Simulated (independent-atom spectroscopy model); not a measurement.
## X-ray fluorescence of NiAsSe

Material: NiAsSe, density 7.064 g/cm³ (from a cell in the Crystallography Open Database). Calculated with the Sherman equation for a thick sample under monochromatic light: primary fluorescence only, ideal detector. Only a fixed set of main lines is modelled (Kα, Kβ; from Sc Lℓ, Lη, Lα, Lβ1-4,6,15, Lγ1-3; from Gd Mα and Mβ, which are rough), and Siegbahn partners within 80 eV are merged at their weighted mean. Lines under 1 keV or 0.3 % are left out.

Input settings:

```yaml
task: "xrf"
elements: ["Ni", "As", "Se"]
counts: [1, 1, 1]
density: 7.064   # g/cm^3
photon_energy: 8.048   # keV
incidence_angle: 45   # deg
take_off_angle: 45   # deg
```

Conditions: 8.048 keV photons, incidence 45°, take-off 45° from the surface.

```
energy (keV)  assignment  relative intensity  depth (μm)
       1.120       As Lℓ                 3.4        0.27
       1.155       As Lη                 1.5        0.29
       1.204       Se Lℓ                 4.9        0.32
       1.245       Se Lη                 2.2        0.35
       1.282    As Lα1,2               100.0        0.38
       1.315      As Lβ6                0.49        0.40
       1.317      As Lβ1                49.4        0.40
       1.379    Se Lα1,2                84.9        0.25
       1.384    As Lβ3,4                 9.0        0.25
       1.419      Se Lβ1                42.4        0.26
       1.424      Se Lβ6                0.44        0.27
       1.490    Se Lβ3,4                 8.5        0.19
       1.648    Se Lγ2,3                0.52        0.23
```

The depth is the 1/e sampling depth of each line in this geometry.

No peak is listed for Ni: its lines are not excited, lie outside the range or fall under the cut.
